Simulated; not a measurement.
MoS2: the effect of functional

MoS2:

```
Mo S
1.0
     1.59600    0.92145    6.15549
    -1.59600    0.92145    6.15549
     0.00000   -1.84290    6.15549
Mo S
1 2
Direct
  0.00000 0.00000 0.00000
  0.25000 0.25000 0.25000
  0.75000 0.75000 0.75000
```

Measurements of this composition are mostly on another form, of space group No. 194.

The cell isn't the ideal one: volume scaled by 1.02.

Alike in all runs:

* Program: an electronic-structure code
* Task: single point
* Potentials or basis: all-electron LAPW, scalar-relativistic
* Cutoff: 242 eV (chosen from the basis error)
* Basis error allowed: 0.002 eV/atom
* k mesh: 10 × 10 × 10
* Occupations: fermi-dirac, width 0.05 eV
* Spin: no spin polarisation

```tsv
functional	pressure (GPa)	largest force (eV/Å)
LDA	-2.8	0.24
PBEsol	?	?
r2SCAN	3.8	0.44
```

Problem. What does the run with functional PBEsol give?

Solution. Pressure -0.1 GPa; largest force 0.41 eV/Å.

Caveats: the cell's inner coordinates are idealised or old, which leaves forces on the atoms.

Wall time of the runs with 3 atoms in the input: LDA single point, 26 s; PBEsol single point, 26 s; r2SCAN single point, 30 s. They ran on 2 threads of Arm Neoverse V1. Each time covers all that its run computed. The hosts were shared, so the times are rough. The program was a development build.
